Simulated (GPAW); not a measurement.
Crystal: Os.

```
Os
1.0
     2.73410    0.00000    0.00000
    -1.36705    2.36780    0.00000
     0.00000    0.00000    4.31970
Os
2
Direct
  0.66667 0.33333 0.75000
  0.33333 0.66667 0.25000
```

| Quantity | Value |
| --- | --- |
| Program | GPAW 26.7.0 |
| Task | relaxation of cell and atoms |
| Functional | PBE |
| Potentials or basis | GPAW PAW data sets (gpaw-data 1.2.1) |
| Cutoff | 600 eV |
| Basis | pw |
| k mesh | 8 × 8 × 5 |
| Occupations | fermi-dirac, width 0.05 eV |
| Spin | no spin polarisation |

At the start: pressure 5.8 GPa; volume 13.98 Å³/atom.

Task: How do energy, volume and symmetry change on relaxing?

Result: Over 7 steps the energy falls by 3.6 meV/atom and the volume is 14.18 Å³/atom (+1.4 %); space group P6_3/mmc (No. 194, to 0.05 Å).

The path:
```tsv
step	energy change (eV)	largest force (eV/Å)	pressure (GPa)	volume (Å³)
1	0.0000	0.0000	5.83	27.96
2	-0.0057	0.0000	2.61	28.18
3	-0.0064	0.0000	-1.85	28.49
4	-0.0066	0.0000	-1.61	28.48
5	-0.0069	0.0000	-1.15	28.44
6	-0.0071	0.0000	-0.54	28.40
7	-0.0072	0.0000	0.15	28.35
```

Final structure:
```yaml
crystal:
  lattice:
    - [2.74656, 0.00000, 0.00000]
    - [-1.37328, 2.37859, 0.00000]
    - [0.00000, 0.00000, 4.33955]
  atoms:
    - { symbol: Os, position: [0.66667, 0.33333, 0.75000] }
    - { symbol: Os, position: [0.33333, 0.66667, 0.25000] }
```

Caveat: the real-space grid changes only in steps as the cell moves.

Run time: the PBE cell relaxation behind this (2 atoms in its input) took 55 s of wall time on one thread of AMD EPYC 9R14 (Zen 4). The host was shared with other jobs.
